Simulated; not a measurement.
Deforming HgS

```
CELL_PARAMETERS angstrom
0.00000 2.92900 2.92900
2.92900 0.00000 2.92900
2.92900 2.92900 0.00000
ATOMIC_POSITIONS crystal
Hg 0.00000 0.00000 0.00000
S 0.75000 0.75000 0.75000
```

Atoms are numbered in the order listed.

The conventional cell has a = 5.858 Å, b = 5.858 Å, c = 5.858 Å, α = 90.00°, β = 90.00°, γ = 90.00°. Hg (atom 1) is surrounded by 4 S at 2.54 Å. S (atom 2) has 4 Hg at 2.54 Å as nearest neighbours.

The cell is COD entry 1011368, as deposited and not checked against the literature; nothing was relaxed.

Spin–orbit coupling is left out, though it moves levels of the heavy atoms by tenths of an eV or more.

Level of theory: DFT, PBEsol, all-electron LAPW, scalar-relativistic.

Settings: a Γ-centred 8×8×8 k mesh, Fermi–Dirac smearing of 0.02 eV, basis error target 1 meV/atom, no spin polarisation.

The unchanged cell is at 0.59 GPa.

In a metal, stresses and small energies carry noise from the k mesh.

x, y and z are the Cartesian axes of the cell as listed; fractional coordinates follow a strain, and an engineering shear is twice the off-diagonal strain component.

Task: With this change (equal xy, yz and zx engineering shear strains of -2 %), what becomes of the energy and stress and forces?

Result: Energy change +5 meV/atom; stress change (xx, yy, zz, yz, xz, xy) 0.12, 0.12, 0.12, 1.06, 1.06, 1.06 GPa, compression positive; change of the force on S2 (-0.116, -0.116, -0.116) eV/Å.

Task: With this change (equal xy, yz and zx engineering shear strains of -1 %), what becomes of the energy and stress and forces?

Result: Energy change +1 meV/atom; stress change (xx, yy, zz, yz, xz, xy) 0.03, 0.03, 0.03, 0.51, 0.51, 0.51 GPa, compression positive; change of the force on S2 (-0.054, -0.054, -0.054) eV/Å.

With equal xy, yz and zx engineering shear strains of +1 %: energy change +1 meV/atom; stress change (xx, yy, zz, yz, xz, xy) 0.03, 0.03, 0.03, -0.49, -0.49, -0.49 GPa, compression positive; change of the force on S2 (0.048, 0.048, 0.048) eV/Å.

With equal xy, yz and zx engineering shear strains of +2 %: energy change +5 meV/atom; stress change (xx, yy, zz, yz, xz, xy) 0.12, 0.12, 0.12, -0.97, -0.97, -0.97 GPa, compression positive; change of the force on S2 (0.091, 0.091, 0.091) eV/Å.

Run times: 5 timed runs behind this (inputs of 2 atoms) took 26 to 41 s of wall time each (median 27 s), on one thread of Arm Neoverse V2 or Intel Xeon Platinum 8488C (Sapphire Rapids). Launch command: `dft run input.yaml --threads 1 --pin off --max-ram 3072MiB --backend cpu --events-out ev --progress --plain --runs-dir out`. The hosts were shared, so the times are rough. The program was a development build.
